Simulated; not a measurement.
Review of an SCF result for MnRh

System: MnRh, an experimental structure (space group Pm-3m, primitive cell doubled); the cell holds 4 atoms. Source: COD entry 1522186; the sample's temperature and pressure aren't taken into account, and it need not be the stable phase.

Level of theory: development build ahead of 0.2.0, DFT, PBE, PAW, plane waves, scalar-relativistic.

```yaml
crystal:
  lattice:
    - [3.044, 0.0, 0.0]
    - [0.0, 3.044, 0.0]
    - [0.0, 0.0, 6.088]
  atoms:
    - { symbol: Rh, position: [0.5, 0.5, 0.25], spin: 1.0 }
    - { symbol: Rh, position: [0.5, 0.5, 0.75], spin: -1.0 }
    - { symbol: Mn, position: [0.0, 0.0, 0.0], spin: -4.5 }
    - { symbol: Mn, position: [0.0, 0.0, 0.5], spin: 4.5 }
magnetization:
  spin_polarized: true
hamiltonian:
  xc: pbe
  pseudopotentials: { kind: paw }
basis:
  ecutwfc: 420
kpoints:
  mp_grid: { grid: [9, 9, 5] }
scf:
  occupations: { method: fermi_dirac, width: 0.1 }
  lower_state_search: "off"
output:
  forces: true
  stress: true
```

Wall time and machine: 20 s on 2 threads of Arm Neoverse V1, with other jobs on the host, peak memory 0.44 GiB.

The end of the output:

```
SCF converged after 17 iterations
Magnetization: 0.0000 μB (32.0000 up, 32.0000 down)
Absolute magnetization: 7.6593 μB (∫|ρ↑−ρ↓|, with the PAW one-centre terms)
Spin contamination: 3.9949 ħ² per cell (⟨S²⟩ above its minimum at these occupations)
Per-site moments (μB) at R_I (Å): [(-2.1932e-5, 1.0874), (1.9385e-5, 1.0874), (-3.5444, 1.0874), (3.5444, 1.0874)]
Free energy (F): -20603.962029 eV
Harris-Foulkes:  -20603.962029 eV  (|F-HF|=1.47e-8)
Internal energy: -20603.795957 eV  (E = F + TS)
E sigma→0 (E₀):  -20603.878993 eV
Entropy (-TS):   -0.166072 eV (-41.518 meV/atom)
Fermi energy:    18.290171 eV
--- Forces (eV/Å), atoms counted from 1 ---
  atom   1  Rh    -0.00000000     0.00000000    -0.00003278
  atom   2  Rh    -0.00000000     0.00000000    -0.00002865
  atom   3  Mn     0.00000000     0.00000000     0.00004855
  atom   4  Mn     0.00000000     0.00000000     0.00004224
--- Stress (GPa, compression-positive) ---
        0.262289       0.000000       0.000000
        0.000000       0.262289       0.000000
        0.000000       0.000000      -3.080847
  P = ⅓ Tr σ = -0.8521 GPa (-8.521 kbar)
```

Site moments are taken inside atomic spheres and don't add up to the total.

**Question.** The run converged. Is this the lowest state of the cell, and if not, what lies lower and how is it reached?

**Answer.** No. A state 43.9 meV/atom (0.176 eV per cell) lower exists in this cell: ferromagnetic, site moments Rh1 0.51, Rh2 0.51, Mn3 3.48, Mn4 3.48 μB, total 8.16 μB per cell, no gap on the k-mesh. It was reached from: parallel moments, default search for lower states [Rh1 1.00, Rh2 1.00, Mn3 4.50, Mn4 4.50 μB]; parallel moments scaled by 0.1, plain SCF [Rh1 0.10, Rh2 0.10, Mn3 0.45, Mn4 0.45 μB]. The wrong state matters: the pressure is -1.9 GPa there against -0.9 GPa here. This multiple of the primitive cell fits some opposed orders; other multiples fit others. “Lowest” means lowest among the runs made in this cell. Sign patterns typed on Rh1 Rh2 Mn3 Mn4: ++++, ++--, +--+, +-++, +000; other orders that fit weren't typed.
